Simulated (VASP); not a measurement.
Crystal: ZrS.

```
Zr S
1.0
     0.00000    2.62500    2.62500
     2.62500    0.00000    2.62500
     2.62500    2.62500    0.00000
Zr S
1 1
Direct
  0.00000 0.00000 0.00000
  0.50000 0.50000 0.50000
```

Program: VASP 6.6.1. Alike in all runs: task single point; cell as given; cutoff (eV) 520. Hardware: 1 thread of Intel(R) Xeon(R) 6975P-C (Granite Rapids) (shared host).

Problem. Order these runs on this cell by their wall time, lowest first.
A. level BLYP+D4; potentials or basis VASP PAW PBE potentials, release 64 (Zr_sv, S); spin collinear, typed start; k mesh 9 × 9 × 9; smearing gaussian 0.05 eV
B. level LDA; potentials or basis VASP PAW LDA potentials, release 64 (Zr_sv, S); spin non-collinear, typed start; k mesh 9 × 9 × 9; smearing fermi-dirac 0.05 eV
C. level PBE; potentials or basis VASP PAW PBE potentials, release 64 (Zr_sv, S); spin off; k mesh 6 × 6 × 6; smearing fermi-dirac 0.04 eV

Solution. C (6.2 s), A (33 s), B (170 s).
